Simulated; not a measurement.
⁸⁵Rb NMR of the central transition in RbTh3F13

Cell: an entry of the Crystallography Open Database (COD), taken as it stands.

Space group Pmc2_1 (No. 26); a = 8.1760, b = 7.4453, c = 8.6490 Å.

| site | Wyckoff | site symmetry | x | y | z |
| --- | --- | --- | --- | --- | --- |
| Rb | 2b | m.. | 0.5000 | 0.8959 | 0.6959 |
| Th3 | 2a | m.. | 0.0000 | 0.8918 | 0.0000 |
| Th5 | 4c | 1 | 0.7472 | 0.3980 | 0.8343 |
| F9 | 2a | m.. | 0.0000 | 0.5910 | 0.4600 |
| F11 | 2a | m.. | 0.0000 | 0.9630 | 0.7370 |
| F13 | 2b | m.. | 0.5000 | 0.7700 | 0.3660 |
| F15 | 4c | 1 | 0.1970 | 0.8890 | 0.4570 |
| F19 | 4c | 1 | 0.2560 | 0.8270 | 0.1440 |
| F23 | 4c | 1 | 0.6980 | 0.5480 | 0.5960 |
| F27 | 2a | m.. | 0.0000 | 0.6360 | 0.1790 |
| F29 | 4c | 1 | 0.8240 | 0.6960 | 0.8650 |
| F33 | 2b | m.. | 0.5000 | 0.5470 | 0.8480 |

One atom of each set is listed.

Level of theory: DFT, PBE, plane waves and PAW, scalar-relativistic, 420 eV cutoff, Γ-centred 3×3×3 k-points, Fermi–Dirac smearing 0.02 eV.

⁸⁵Rb has I = 5/2 and Q = 276.0 mb (Pyykkö 2018); at 35.2 T its Larmor frequency is ν₀ = 145.2 MHz. Only the quadrupole interaction is simulated: positions count from each site's isotropic chemical shift, and shift anisotropy, dipolar and J coupling are left out.

(1) Give C_Q, η, the quadrupolar product P_Q = |C_Q|(1 + η²/3)^½, the second-order isotropic shift and the breadth of the pattern (static powder) for each Rb site.

## Answers

(1) 

| site | first shell | C_Q (MHz) | η | P_Q (MHz) | δ_QIS (ppm) | breadth (kHz) |
| --- | --- | --- | --- | --- | --- | --- |
| Rb | 13 F at 2.89–3.72 Å; also 2 F at 4.13 Å | -22.5 | 0.79 | 24.7 | -174 | 187 |

δ_QIS = −(ν_Q²/30ν₀²)[I(I+1) − 3/4](1 + η²/3) × 10⁶ ppm with ν_Q = 3|C_Q|/[2I(2I−1)]; it falls as 1/B₀² in ppm, and the breadth as 1/B₀ in kHz.

The largest force is 1.1 eV/Å, so the atoms aren't at the calculated equilibrium and relaxing them would move these values. Without spin–orbit coupling (the program notes it for Rb) the gradients can shift by some per cent, and by up to a factor of two, as the program warns.

A run of the calculation behind this (34 atoms in its input) took 88 s of wall time on one thread of Intel Xeon Platinum 8559C (Emerald Rapids). Command: `dft run input.yaml --threads 1 --pin off --max-ram 3072MiB --backend cpu --events-out ev --progress --plain --runs-dir out`. The host was shared with other jobs. The program was a development build.
